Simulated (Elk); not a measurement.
Ti in Elk: convergence with rgkmax

The system is Ti.

```
Ti
1.0
    -1.64100    1.64100    1.64100
     1.64100   -1.64100    1.64100
     1.64100    1.64100   -1.64100
Ti
1
Direct
  0.00000 0.00000 0.00000
```

This isn't the form of Ti at room conditions, which is hcp.

| Item | Value |
| --- | --- |
| Program | Elk 11.2.3 (patched build) |
| Task | convergence study |
| Functional | LDA |
| Potentials or basis | APW+lo |
| rgkmax | 4 |
| k mesh | 11 × 11 × 11 |
| Occupations | fermi-dirac, width 0.05 eV |
| Spin | no spin polarisation |

These are the settings of the first run; the series varies rgkmax, with any setting tied to it.

Hardware: 4 threads of Arm Neoverse V1, on a shared host.

**Question.** The values tried are 4, 5, 6, 7, 8, 9, 10, 11, loosest first. From which on does the energy stay within 1 meV/atom of the tightest run that finished?

**Answer.** From 10 on.

```
rgkmax  energy less the tightest run, at zero smearing (meV/atom)  SCF cycles  CPU time (s)  peak memory (GiB)
     4                                                    4222.47          14           7.3               0.06
     5                                                    1741.29          15           8.2               0.06
     6                                                     449.91          15           8.6               0.06
     7                                                     100.43          16           9.4               0.06
     8                                                      23.42          16            10               0.06
     9                                                       4.24          16            11               0.06
    10                                                       0.65          16            13               0.07
    11                                                       0.00          16            16               0.07
```

The tightest run that finished is the yardstick and may itself not be fully converged.
